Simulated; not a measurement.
Set up this calculation, as the native input.

- Task: single point
- Functional: PBE
- Potentials or basis: built-in PAW
- Cutoff: 420 eV (not typed: the program's choice for these potentials)
- k mesh: 9 × 9 × 9
- Occupations: gaussian, width 0.014 eV
- Spin: no spin polarisation

The system is CaAs2Pd2.

```
Pd As Ca
1.0
    -2.15490    2.15490    5.11336
     2.15490   -2.15490    5.11336
     2.15490    2.15490   -5.11336
Pd As Ca
2 2 1
Direct
  0.25000 0.75000 0.50000
  0.75000 0.25000 0.50000
  0.62025 0.62025 0.00000
  0.37975 0.37975 0.00000
  0.00000 0.00000 0.00000
```

The cell is a database's computed one.

The input as run:

input.yaml

```yaml
crystal:
  lattice:
    - [-2.1548951894, 2.1548951894, 5.1133625126]
    - [2.1548951894, -2.1548951894, 5.1133625126]
    - [2.1548951894, 2.1548951894, -5.1133625126]
  atoms:
    - { symbol: Pd, position: [0.25, 0.75, 0.5] }
    - { symbol: Pd, position: [0.75, 0.25, 0.5] }
    - { symbol: As, position: [0.62025268, 0.62025268, 0.0] }
    - { symbol: As, position: [0.37974732, 0.37974732, 0.0] }
    - { symbol: Ca, position: [0.0, 0.0, 0.0] }
hamiltonian:
  xc: pbe
  pseudopotentials: { kind: paw }
kpoints:
  mp_grid: { grid: [9, 9, 9] }
scf:
  occupations: { method: gaussian, width: 0.014 }
output:
  forces: true
  stress: true
  eigenvalues: true
```

Potentials or basis: built-in PAW.

Launch:

```bash
$ dft run input.yaml --threads 2 --pin off --max-ram 5632MiB --backend cpu --events-out ev --progress --plain --runs-dir out
```

It gave:

The pressure is 2.1 GPa, the largest force is 0.035 eV/Å and the band gap on the k mesh is none (metal or under the smearing width).

Run time: 4 s on 2 threads of Intel(R) Xeon(R) 6975P-C (Granite Rapids), with other jobs on the host, peak memory 0.67 GiB.
